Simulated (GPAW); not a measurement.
Runs of GPAW 26.7.0 on Mo3Pt. Symmetry: Pm-3m, No. 221, cubic system. Conventional cell: a = 3.974 Å, b = 3.974 Å, c = 3.974 Å, α = 90.00°, β = 90.00°, γ = 90.00°. Pt (site symmetry m-3m) has 12 Mo at 2.81 Å as nearest neighbours. Mo (site symmetry 4/mmm) is surrounded by 4 Pt at 2.81 Å and 8 Mo at 2.81 Å. The cell comes from a database or a generator and needn't be the stable form of this composition.

```tsv
level	gap on the mesh (eV)	pressure (GPa)	relaxed volume (Å³/atom)
PBEsol+D4	none	0.0	14.89
PBEsol+D3(BJ)	none	-0.1	(a)
PBEsol+D3(BJ)+ATM	none	-0.1	(b)
PBEsol	none	0.0	15.09
PBEsol+D3	none	-0.1	14.73
```

Alike in all rows: task relaxation of cell and atoms; potentials or basis PAW data sets generated in the run's folder for this functional, pw; no spin polarisation; cell relaxed; k mesh 7 × 7 × 7; cutoff (eV) 600; smearing fermi-dirac 0.05 eV.

Task: Fill in the values left out.

Result: (a) 14.68; (b) 14.77.

Caveats: the real-space grid changes only in steps as the cell moves; pairwise dispersion overbinds metals, which lowers pressure and volume (some runs).

A k mesh can miss the band edges, and the runs leave out spin-orbit coupling on Mo, Pt.

A gap of «none» marks a metal or a gap under the smearing width.

Time and hardware: 5 timed runs behind this (inputs of 4 atoms) took 2.9 to 3.4 min of wall time each (median 3 min), on one thread of Arm Neoverse V1. Of these: PBEsol cell relaxation, 2.9 min; PBEsol+D3 cell relaxation, 3 min; PBEsol+D3(BJ) cell relaxation, 3 min; PBEsol+D4 cell relaxation, 3.4 min. Each time covers all that its run computed. The hosts were shared, so the times are rough.
